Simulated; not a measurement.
# ZrCu: pressure against volume

One table from this session's results is given with a row withheld; the runs are named, their logs left out.

Computed with an electronic-structure code (DFT LDA, scalar-relativistic, unless a step's input says otherwise).

### The system as given

Symmetry: Pm-3m, No. 221, cubic system. Conventional cell: a = 3.253 Å, b = 3.253 Å, c = 3.253 Å, α = 90.00°, β = 90.00°, γ = 90.00°. Zr (site symmetry m-3m) is surrounded by 8 Cu at 2.82 Å. Cu (site symmetry m-3m) is surrounded by 8 Zr at 2.82 Å.

Structure file:

```cif
data_structure
_symmetry_space_group_name_H-M 'P 1'
_symmetry_Int_Tables_number 1
_cell_length_a 3.2527
_cell_length_b 3.2527
_cell_length_c 3.2527
_cell_angle_alpha 90.000
_cell_angle_beta 90.000
_cell_angle_gamma 90.000
_cell_volume 34.41
loop_
_atom_site_label
_atom_site_type_symbol
_atom_site_fract_x
_atom_site_fract_y
_atom_site_fract_z
_atom_site_occupancy
Zr1 Zr 0.50000 0.50000 0.50000 1
Cu1 Cu 0.00000 0.00000 0.00000 1
```

The cell is one relaxed in the Materials Project, used as it stands.

Atoms are numbered in the order of the input: Zr1, Cu2.

Set-up of the first run:

File input.yaml:

```yaml
crystal:
  lattice:
    - [3.2087039388, 0.0, 0.0]
    - [0.0, 3.2087039388, 0.0]
    - [0.0, 0.0, 3.2087039388]
  atoms:
    - { symbol: Zr, position: [0.5, 0.5, 0.5] }
    - { symbol: Cu, position: [0.0, 0.0, 0.0] }
kpoints:
  mp_grid: { grid: [13, 13, 13] }
scf:
  occupations: { method: fermi_dirac, width: 0.08 }
hamiltonian:
  xc: lda
  pseudopotentials: { kind: all_electron, lapw: { basis_error: 0.0005 } }
output:
  forces: true
  stress: true
  eigenvalues: true
```

Among the steps run: Volume × 0.96, LAPW; Volume × 0.96, PAW; Volume × 0.96, crystal datasets; Volume × 0.98, LAPW; Volume × 0.98, PAW; Volume × 1.02, LAPW; Volume × 1.02, PAW; Volume × 1.04, LAPW; Volume × 1.04, PAW; Volume × 1.04, crystal datasets.

One table of the session follows, with a row left open; its other results are not shown here.

It belongs to the step «The equation of state». 

```
          method  volume (Å³/atom)  pressure (GPa)
            LAPW            16.518           -1.98
            LAPW            16.862               ?
            LAPW            17.206           -6.93
            LAPW            17.550           -9.03
            LAPW            17.895          -10.90
             PAW            16.518           -1.99
             PAW            16.862           -4.60
             PAW            17.206           -6.93
             PAW            17.550           -9.03
             PAW            17.895          -10.90
crystal datasets            16.518           -1.99
crystal datasets            17.206           -6.93
crystal datasets            17.895          -10.90
```

Q: Estimate the row for LAPW, 16.862 from the others.

As computed: pressure (GPa): -4.59. In the column «pressure (GPa)» it lies between PAW, 16.862 (-4.60) and PAW, 16.518 (-1.99).

To keep in mind: Warnings in the runs' records: gradients without spin orbit, crystal datasets made.

Time and hardware: 13 timed runs behind this (inputs of 2 atoms) took 4.9 to 39 s of wall time each (median 13 s), on one thread (processor not recorded). The program was a development build.
